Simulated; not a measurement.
# MoSe2 (R3m): one cell, many starting occupations (series 2), part 3 of 3

Task: map the metastable states of MoSe2 (R3m) by varying the start. Cell and atoms stay fixed.

DFT PBEsol without U, plane waves, PAW. Earlier steps stand in the parts before.

## 6. Random orbitals: drawn by pairs, first filling

File input.yaml:

```yaml
crystal:
  lattice:
    - [1.64600053, 0.95031885, 6.46399837]
    - [-1.64600053, 0.95031885, 6.46399837]
    - [0.0, -1.9006377, 6.46399837]
  atoms:
    - { symbol: Mo, position: [0.6667, 0.6667, 0.6667], spin: 2.0 }
    - { symbol: Se, position: [0.2503666667, 0.2503666667, 0.2503666667] }
    - { symbol: Se, position: [0.4167, 0.4167, 0.4167] }
basis:
  ecutwfc: 420
  ecutrho_ratio: 4
kpoints:
  mp_grid: { grid: [7, 7, 7] }
hamiltonian:
  xc: pbesol
  hubbard:
    sites:
      - { site: 0, l: d, u_eff: 0.0, starting_ns: [{ spin: up, occupation_matrix: s0up }, { spin: down, occupation_matrix: s0down }] }
    occupation_matrices:
      s0up:
        matrix:
          - [0.02, 0.0, 0.0, 0.0, 0.0]
          - [0.0, 0.25587, 0.0, 0.0, 0.41042]
          - [0.0, 0.0, 0.25587, -0.41042, 0.0]
          - [0.0, 0.0, -0.41042, 0.73413, 0.0]
          - [0.0, 0.41042, 0.0, 0.0, 0.73413]
      s0down:
        matrix:
          - [0.02, 0.0, 0.0, 0.0, 0.0]
          - [0.0, 0.02, 0.0, 0.0, 0.0]
          - [0.0, 0.0, 0.02, 0.0, 0.0]
          - [0.0, 0.0, 0.0, 0.02, 0.0]
          - [0.0, 0.0, 0.0, 0.0, 0.02]
    ns_hold: { iters: 5 }
scf:
  occupations: { method: gaussian, width: 0.05 }
  lower_state_search: "off"
  max_iter: 150
output:
  forces: true
  stress: true
  eigenvalues: true
  populations: true
  hubbard: { sites: [{ site: 0, l: d }] }
magnetization:
  spin_polarized: true
```

The typed matrices are held for 5 cycles.

Run with:

```bash
$ dft run input.yaml --threads 2 --pin off --max-ram 3072MiB --backend cpu --events-out ev --progress --plain --runs-dir out
```

Log:

```text
Warning: crystal.symmetry: narrowed to the stabiliser of the occupation matrices — unitary ops 6 → 2; lowered by the specified shell (site 0, l: d); largest admitted image defect 2.2e-16, smallest excluded 6.2e-1 — at a splitting's scale: the group the occupation matrices' own texture admits
Warning: RAYON_NUM_THREADS=2 ignored (pool sized by the plan → 2); use --threads N
basis.fft_grid_basis auto: the FFT boxes are laid along the combinations [[1, 0, -1], [0, 1, -1], [0, 0, 1]] of the cell's own vectors, 3.292, 3.292 and 6.738 Å long. The dense box has 24×24×48 points. Along the cell's own vectors, as sized, it would have 48×48×48, 4.00 times as many. Of the 6 symmetry operations that the crystal satisfies within crystal.symmetry.tolerance (time reversal apart; of a slab, those that keep its plane) the dense box along the cell's own vectors carries 6, and the one as laid loses 4 of those. basis.fft_grid_basis: typed keeps the cell's own vectors: state it where this run's energies or levels are differenced outside the engine with another run's, or held beside a run that keeps those vectors.
Mo: projections on atomic orbitals take those of the free atom [Ar 3d10] 4s2 4p6 4d5 5s1, of charge +0.00 (hamiltonian.pseudopotentials.projection_atoms); the dataset's partial waves leave at most 6.0e-6 of an orbital's norm unspanned inside its sphere
Se: projections on atomic orbitals take those of the free atom [Ar] 3d10 4s2 4p4, of charge +0.00 (hamiltonian.pseudopotentials.projection_atoms); the dataset's partial waves leave at most 2.3e-6 of an orbital's norm unspanned inside its sphere
Engine: dft, x86_64-unknown-linux-gnu
Pseudopotentials: kind: paw
Pseudopotential: Mo, paw, valence charge 14, recommended cutoff 420 eV (normal), Mo.paw
Pseudopotential: Se, paw, valence charge 16, recommended cutoff 420 eV (normal), Se.paw
Functional definition: PBEsol
  exchange = pbesol_x
  correlation = pbesol_c
Crystal: 3 atoms, lattice volume = 60.667 Å³
Basis set: ecut = 420 eV, 1209 PW (Γ), FFT grids on a1−a3, a2−a3, a3, exchange–correlation on 48×48×96 points (8 copies of the dense FFT grid, shifted against one another)
Bands: 29, of which v1, the nominal top of the filled ones, is band 23 counted from 1 (22 counted from 0)
Symmetry: 2 space group operations
k-points: 100 of 343 (time reversal used)
Non-local potential: Mo, projectors of the file, l = 0: 3, l = 1: 2, l = 2: 2, l = 3: 1
Non-local potential: Se, projectors of the file, l = 0: 2, l = 1: 2, l = 2: 3, l = 3: 1
PAW form: soft (Blöchl's): semilocal exchange-correlation on the pseudo side does not see the compensation charge
PAW frozen core: Mo, regenerated for the run's functional, and the local potential with it (the file was generated under x = pbe(κ = 0.804, μ = 0.2195149727645171), c = pbe(β = 0.06672455060314922))
PAW frozen core: Se, regenerated for the run's functional, and the local potential with it (the file was generated under x = pbe(κ = 0.804, μ = 0.2195149727645171), c = pbe(β = 0.06672455060314922))
PAW one-centre angular grid: Mo, 590 points (default); XC on 64 Gauss nodes
PAW one-centre angular grid: Se, 590 points (default); XC on 64 Gauss nodes
Initial density: superposition of atomic densities (chi_scale 0.1, normalization cell)
Starting moments: Σ|m| = 2 μB on 1 of 3 sites
Initial wavefunctions: pseudopotential atomic-orbital guess
Functional: x = pbesol(κ = 0.804, μ = 0.12345679012345678), c = pbesol(β = 0.046)
SCF iter   1: F=—  HF=-15732.957839 eV  |F-HF|=—  |Δ(HF+E_count)|=         —  Δρ=8.94e-2 (↑8.94e-2 ↓5.98e-2)  dr2=2.48e1  dr2_m=6.34e-1  M=2.000 μB ∫|m|=2.023 μB  β_m=0.30  ethr=3.10e-3  ⟨swp⟩=6.0  Hψ=23384  notcnv=0
preconditioner: auto → Resta (q_TF=auto, 2.605 Å⁻¹)  ε∞=3.3  [insulator: Δε(μ)=2.476 eV  Ē_g=13.220 eV  σ=0.050 eV  W_gap=1.00  n_scr=22 (ndim 8)  ℏωp=20.2 eV  f_vac=0.029  D(μ)=0.00/eV (n_scr^D=0)  ε∞_Penn≈3.3]
spin=Collinear: Resta preconditioning applied to the charge; magnetization (m = ρ↑ − ρ↓) channel mixes plain (no charge-response kernel on spin).
SCF iter   2: F=—  HF=-15727.619674 eV  |F-HF|=—  |Δ(HF+E_count)|=    5.34e0  Δρ=5.66e-2 (↑5.66e-2 ↓4.12e-2)  dr2=8.15e0  dr2_m=3.01e-1  M=2.000 μB ∫|m|=2.038 μB  β_m=0.30  ethr=3.10e-3  ⟨swp⟩=3.7  Hψ=12274  notcnv=0  defer=283
SCF iter   3: F=—  HF=-15725.491725 eV  |F-HF|=—  |Δ(HF+E_count)|=    2.13e0  Δρ=2.52e-2 (↑2.09e-2 ↓2.52e-2)  dr2=1.66e0  dr2_m=1.14e-1  M=1.994 μB ∫|m|=2.142 μB  β_m=1.00  ethr=3.10e-3  ⟨swp⟩=4.3  Hψ=16672  notcnv=0  defer=260
SCF iter   4: F=—  HF=-15726.233583 eV  |F-HF|=—  |Δ(HF+E_count)|=   7.42e-1  Δρ=3.03e-2 (↑3.03e-2 ↓2.17e-2)  dr2=3.91e0  dr2_m=1.77e-2  M=2.000 μB ∫|m|=2.078 μB  β_m=0.30  ethr=3.10e-3  ⟨swp⟩=4.0  Hψ=14890  notcnv=0  defer=242
SCF iter   5: F=—  HF=-15725.306613 eV  |F-HF|=—  |Δ(HF+E_count)|=   9.27e-1  Δρ=5.81e-3 (↑5.81e-3 ↓4.63e-3)  dr2=8.05e-2  dr2_m=2.19e-3  M=2.000 μB ∫|m|=2.168 μB  β_m=1.00  ethr=3.10e-3  ⟨swp⟩=3.6  Hψ=11609  notcnv=0  defer=255
SCF iter   6: F=—  HF=-15725.298648 eV  |F-HF|=—  |Δ(HF+E_count)|=   7.96e-3  Δρ=3.23e-3 (↑3.23e-3 ↓2.30e-3)  dr2=3.94e-2  dr2_m=3.69e-4  M=2.000 μB ∫|m|=2.157 μB  β_m=0.30  ethr=1.75e-4  ⟨swp⟩=3.0  Hψ=10213  notcnv=0  defer=259
Mixer restart at iter 6: flushing history
SCF iter   7: F=—  HF=-15757.599623 eV  |F-HF|=—  |Δ(HF+E_count)|=         —  Δρ=1.42e-1 (↑9.82e-2 ↓1.42e-1)  dr2=8.56e1  dr2_m=8.78e-1  M=0.320 μB ∫|m|=0.801 μB  β_m=0.30  ethr=8.57e-5  ⟨swp⟩=5.0  Hψ=16117  notcnv=0  defer=228
SCF iter   8: F=—  HF=-15748.219929 eV  |F-HF|=—  |Δ(HF+E_count)|=    9.38e0  Δρ=6.07e-2 (↑6.07e-2 ↓2.44e-2)  dr2=2.40e0  dr2_m=6.67e-1  M=0.000 μB ∫|m|=0.522 μB  β_m=0.30  ethr=8.57e-5  ⟨swp⟩=4.1  Hψ=17441  notcnv=0  defer=308
SCF iter   9: F=—  HF=-15747.968253 eV  |F-HF|=—  |Δ(HF+E_count)|=   2.52e-1  Δρ=3.72e-2 (↑3.72e-2 ↓2.23e-2)  dr2=4.93e-1  dr2_m=3.46e-1  M=0.000 μB ∫|m|=0.449 μB  β_m=0.30  ethr=8.57e-5  ⟨swp⟩=3.0  Hψ=13619  notcnv=0  defer=361
[... 3 lines left out ...]
spin-set hold released at iteration 11 (site moments contracting): the magnetisation degrees of freedom join the quasi-Newton model from the next iteration; the mixer history was flushed
[... 1 line left out ...]
SCF iter  13: F=—  HF=-15748.003440 eV  |F-HF|=—  |Δ(HF+E_count)|=   4.99e-2  Δρ=3.62e-3 (↑3.62e-3 ↓1.07e-3)  dr2=3.20e-2  dr2_m=1.19e-3  M=0.000 μB ∫|m|=0.048 μB  β_m=0.51  ethr=5.11e-6  ⟨swp⟩=2.5  Hψ=11690  notcnv=0  defer=362
SCF iter  14: F=—  HF=-15747.999889 eV  |F-HF|=—  |Δ(HF+E_count)|=   3.55e-3  Δρ=7.78e-4 (↑7.64e-4 ↓7.78e-4)  dr2=3.23e-5  dr2_m=3.20e-4  M=0.000 μB ∫|m|=0.026 μB  β_m=0.76  ethr=5.11e-6  ⟨swp⟩=2.2  Hψ=10812  notcnv=0  defer=362
SCF iter  15: F=—  HF=-15748.000315 eV  |F-HF|=—  |Δ(HF+E_count)|=   4.26e-4  Δρ=1.90e-4 (↑1.88e-4 ↓1.90e-4)  dr2=1.59e-6  dr2_m=1.96e-5  M=0.000 μB ∫|m|=0.007 μB  β_m=0.88  ethr=7.02e-8  ⟨swp⟩=2.6  Hψ=10623  notcnv=0  defer=362
SCF iter  16: F=—  HF=-15748.000344 eV  |F-HF|=—  |Δ(HF+E_count)|=   2.93e-5  Δρ=3.04e-5 (↑2.48e-5 ↓3.04e-5)  dr2=2.02e-7  dr2_m=3.71e-7  M=0.000 μB ∫|m|=0.001 μB  β_m=0.83  ethr=3.45e-9  ⟨swp⟩=3.0  Hψ=11538  notcnv=0  defer=362
SCF iter  17: F=—  HF=-15748.000344 eV  |F-HF|=—  |Δ(HF+E_count)|=   5.94e-8  Δρ=1.16e-5 (↑1.16e-5 ↓1.05e-5)  dr2=4.67e-8  dr2_m=6.10e-8  M=0.000 μB ∫|m|=0.000 μB  β_m=0.82  ethr=2.17e-10  ⟨swp⟩=11.7  Hψ=29170  notcnv=0
iter 18 did not close the SCF: its close was put off for a magnetic moment that had not settled (scf_convergence_deferred on its scf_iter line)
SCF iter  18: F=-15748.000344 eV  HF=-15748.000344 eV  |F-HF|=8.22e-9  |Δ(HF+E_count)|=   4.69e-8  Δρ=3.67e-6 (↑3.67e-6 ↓2.54e-6)  dr2=5.48e-9  dr2_m=4.40e-9  M=0.000 μB ∫|m|=0.000 μB  β_m=0.91  ethr=1.02e-10  ⟨swp⟩=4.0  Hψ=20260  notcnv=0
iter 19 did not close the SCF: its close was put off for a magnetic moment that had not settled (scf_convergence_deferred on its scf_iter line)
SCF iter  19: F=-15748.000344 eV  HF=-15748.000344 eV  |F-HF|=1.13e-10  |Δ(HF+E_count)|=   1.17e-8  Δρ=6.60e-7 (↑5.73e-7 ↓6.60e-7)  dr2=1.10e-9  dr2_m=9.40e-11  M=0.000 μB ∫|m|=0.000 μB  β_m=0.90  ethr=1.19e-11  ⟨swp⟩=2.4  Hψ=19259  notcnv=0
SCF iter  20: F=-15748.000344 eV  HF=-15748.000344 eV  |F-HF|=1.40e-10  |Δ(HF+E_count)|=  7.77e-10  Δρ=2.31e-7 (↑2.26e-7 ↓2.31e-7)  dr2=3.05e-10  dr2_m=1.30e-12  M=0.000 μB ∫|m|=0.000 μB  ethr=2.39e-12  ⟨swp⟩=1.2  Hψ=16771  notcnv=0
WARN: the starting moments were not kept: the SCF closed with an absolute magnetisation of 9.8e-7 μB, where they sum to 2 μB in size (1 site). That is at most 0.1 of that sum. Measured as dr2_m measures the in/out step, that magnetisation stands 1.1e-13 eV from none, at or under the dr2_threshold of 1.0e-7 eV: it is no larger than a step whose dr2_m would equal this threshold. The system may hold no moment; this SCF shows only that its start led to no more than that. To try another start: raise the starting moments (crystal.atoms[].spin, magnetization.per_species, magnetization.initial_magnetization, or on a non-collinear deck that types none of these the spinor_matrix: blocks that start its atoms; where the total moment is fixed, keep their sum and leave initial_magnetization as it is; typed ones take the place of any that the run laid by itself, positive ones on a crystal's lanthanoids without a Hubbard term where scf.initial_density.shell_occupations: [] is typed) or, if the notice of its spin-set hold's release reads "site moments contracting" or "site moments show no strong build", lengthen the hold (scf.mixing.spin_hold: { on: { confirm: 4 } }). Each may lead to a state that holds a moment. A second SCF, from the converged charge density, with the starting moments and any scf.initial_density.shell_occupations laid on it anew, would have followed, and was not run: the deck does not ask for one (magnetization.retry_lost_moments is false, the default). To let it run, set magnetization.retry_lost_moments: true and run the deck again, where that key's refused combinations let it; where memory then withholds it, that run's warning says so.
WARN: hamiltonian.hubbard: on 2 of 2 specified blocks the occupation matrix of this SCF's result fails the test of the specified filling. At site 0 ↑ (sites count from 0 in the list of atoms of the cell that this SCF solves) the least filled combination of the orbitals specified full has occupation 0.530, and the fullest combination of the orbitals specified empty has occupation 0.580; the filling counts as kept where the first is at least 0.75 and exceeds the second by more than 0.25. The same holds at site 0 ↓. The state of this SCF's result may not hold the specified filling, though these bounds can also misjudge a state that does. This warning does not say which state is lower in energy, or whether the specified filling is a self-consistent state at all; see hamiltonian.hubbard.sites[].starting_ns, Limitations, and scf.initial_density.shell_occupations in the input reference
SCF 1 converged in 20 iterations: F = -15748.000344 eV  dr2 = 3.05e-10
SCF converged after 20 iterations
Magnetization: 0.0000 μB (23.0000 up, 23.0000 down)
Absolute magnetization: 0.0000 μB (∫|ρ↑−ρ↓|, with the PAW one-centre terms)
Spin contamination: 0.0000 ħ² per cell (⟨S²⟩ above its minimum at these occupations)
Per-site moments (μB) at R_I (Å): [(-8.071167094610193e-8, 1.0273675420597952), (1.2845953608585384e-7, 1.0273675420597952), (1.2899293754829338e-7, 1.0290927071133356)]
Free energy (F): -15748.000344 eV
Harris-Foulkes:  -15748.000344 eV  (|F-HF|=1.40e-10)
Internal energy: -15748.000344 eV  (E = F + TS)
E sigma→0 (E₀):  -15748.000344 eV
Fermi energy:    12.895551 eV
--- Per-component energies (eV) ---
  E_band       = -823.838609
  E_kinetic    = 681.925884
  E_local      = -6103.985070  (includes V_loc(G=0)·N_el)
  E_nonlocal   = -1039.754607
  E_hartree    = 2887.551413
  E_xc         = -390.928637
  E_vxc        = -427.107063  (∫ρ·V_xc dr)
  E_paw        = -6879.854259  (= ΣΔE_a)
  E_vpaw       = 289.980823  (= ΣTr[D̂ρ^β])
  E_aug_tail   = -0.001152  (compensation charges beyond the density's cutoff)
  E_ewald      = -4905.180116
  E_core_change = 2.226200  (= ΣΔE_core)
  E_smearing   = -0.000000  (= −TS)
  E_closure    = 0.000000  (closes the sum)
  Σ components = -15748.000344   (vs F -15748.000344, Δ=0.00e0)
--- Specified on-site occupations, and those of the state reported ---
  electrons in the specified blocks: 2.1000 specified, 5.3193 found
  site 0 (l=d) ↑: largest change of an orbital's occupation 0.5603; electrons 2.0000 specified, 2.6596 found; spectral distance 1.0319
  site 0 (l=d) ↓: largest change of an orbital's occupation 0.5603; electrons 0.1000 specified, 2.6596 found; spectral distance 1.1468
--- Forces (eV/Å), atoms counted from 1 ---
  atom   1  Mo     0.00000000    -0.00000001     0.10776501
  atom   2  Se     0.00000000     0.00000010    -0.81230725
  atom   3  Se     0.00000000    -0.00000012     0.70454359
  max |Σ_I F_I| component: 1.35e-6 eV/Å
--- Stress (GPa, compression-positive) ---
        1.092828       0.000000       0.000000
        0.000000       1.092828      -0.000001
        0.000000      -0.000001       6.467159
  P = ⅓ Tr σ = 2.8843 GPa (28.843 kbar)
--- Band table (eV; the first three rows and the last of 200) ---
  k-point 0 ↑: bands = ["-48.8242", "-35.5507", "-35.5507", "-35.5488", "-35.5488", "-35.5111", "-35.5111", "-35.5081", "-35.5081", "-35.4950", "-35.4904", "-23.0295", "-22.8464", "-22.8464", "-2.7003", "-1.2196", "5.7087", "9.4522", "9.4522", "10.5129", "10.5129", "11.2751", "11.4962", "14.7470", "14.7470", "15.2282", "15.2282", "17.4277", "20.1578"]
  k-point 1 ↑: bands = ["-48.8196", "-35.5507", "-35.5499", "-35.5488", "-35.5480", "-35.5113", "-35.5113", "-35.5084", "-35.5082", "-35.4946", "-35.4900", "-23.0174", "-22.8998", "-22.8583", "-2.4131", "-1.1001", "6.0517", "8.8102", "9.6085", "9.7420", "10.0864", "11.2375", "11.6607", "14.1359", "14.4927", "14.8264", "15.1471", "18.7075", "20.6108"]
  k-point 2 ↑: bands = ["-48.8092", "-35.5506", "-35.5486", "-35.5480", "-35.5461", "-35.5118", "-35.5115", "-35.5090", "-35.5084", "-35.4937", "-35.4891", "-23.0182", "-22.9902", "-22.8851", "-1.6756", "-0.7973", "6.5962", "7.7576", "8.2743", "9.3548", "10.4525", "10.8012", "10.9064", "13.5733", "14.1674", "15.2223", "15.6884", "19.1972", "19.7823"]
  k-point 99 ↓: bands = ["-48.8196", "-35.5507", "-35.5499", "-35.5488", "-35.5480", "-35.5114", "-35.5113", "-35.5083", "-35.5081", "-35.4945", "-35.4902", "-23.0175", "-22.8998", "-22.8583", "-2.1964", "-1.4287", "7.0190", "8.6378", "8.7881", "9.7202", "10.1188", "10.5922", "11.8944", "14.2720", "14.6379", "14.6771", "15.2833", "19.0907", "21.2541"]
Occupation matrices written to <dir>
--- Löwdin populations: 3 sites ---
  site symbol       q [e]    m [muB]
     0     Mo     13.7972    -0.0000
     1     Se     16.0162     0.0000
     2     Se     16.0138     0.0000
  spilling = 0.003756 (of n_electrons = 46.000000)
--- Occupation matrices: 1 shell (run DFT+U table (all-electron-ortho-atomic); ε = 2.00e-2, provisional) ---
  Mo0 d_4D: site group C3v (3m)
  Mo0 d_4D up     Tr n = 2.6596  λ = 0.498 0.498 0.541 0.541 0.580  [2× xz 0.50 E(1.00) | 2× x2-y2 0.50 E(1.00) | z2 1.00 A1(1.00)]
  Mo0 d_4D dn     Tr n = 2.6596  λ = 0.498 0.498 0.541 0.541 0.580  [2× xz 0.50 E(1.00) | 2× x2-y2 0.50 E(1.00) | z2 1.00 A1(1.00)]
  specified occupation → Mo0 d_4D up: matrix, ‖Δ‖_F = 1.0861, Tr Δ = -0.6596, displaced = 1.2092, d_λ = 1.0319; orbital distance = 1.4130
  specified occupation → Mo0 d_4D dn: matrix, ‖Δ‖_F = 1.1468, Tr Δ = -2.5596, displaced = 1.2798, d_λ = 1.1468; orbital distance = 0.0000
  Tr n, λ and their labels are of the run-group-symmetrised matrices; stabiliser: 12 of 12 elements of G0×{1,Θ} (closed), max defect 4.4e-7 at τ = 4.2e-3
```

Wall time 19 s (2 threads of Intel Xeon 6975P-C (Granite Rapids), shared host); peak memory 0.69 GiB.

Result: a gap on the mesh of 1.04 eV, pressure 2.9 GPa, no moment over 0.05 μB in any sphere, largest force component 0.81 eV/Å, 2 symmetry operations imposed. The program reports that the typed filling wasn't kept.

How the shells are filled (orbitals counted by the eigenvalues of the occupation matrices):

| shell | channel | electrons | over 0.8 | 0.2 to 0.8 | under 0.2 |
| --- | --- | --- | --- | --- | --- |
| Mo 4d (atom 1) | up | 2.66 | 0 | 5 | 0 |
| Mo 4d (atom 1) | down | 2.66 | 0 | 5 | 0 |

## 7. The states in order of energy

This closing draws on all 3 parts.

Energies count from the lowest free state and have the smearing extrapolated to zero.

| start | energy (meV/atom) | gap (eV) | pressure (GPa) | largest moment (μB) | SCF cycles | time |
| --- | --- | --- | --- | --- | --- | --- |
| from atoms, symmetry kept, no search (earlier series) | 0.0 | 1.04 | 2.9 | 0.00 | 15 | 6.3 s |
| random orbitals: fully mixed, first filling | 0.0 | 1.04 | 2.9 | 0.00 | 33 | 62 s |
| random orbitals: drawn by pairs, first filling | 0.0 | 1.04 | 2.9 | 0.00 | 20 | 19 s |
| random orbitals: fully mixed, one electron more | 0.0 | 1.04 | 2.9 | 0.00 | 34 | 60 s |
| random orbitals: single harmonics, second filling | 0.0 | 1.04 | 2.9 | 0.00 | 34 | 39 s |
| random orbitals: single harmonics, first filling | 0.0 | 1.04 | 2.9 | 0.00 | 19 | 19 s |

The 6 free runs end within about 1 meV/atom of each other. The lowest state found need not be the ground state, and the geometry wasn't relaxed for any of them.
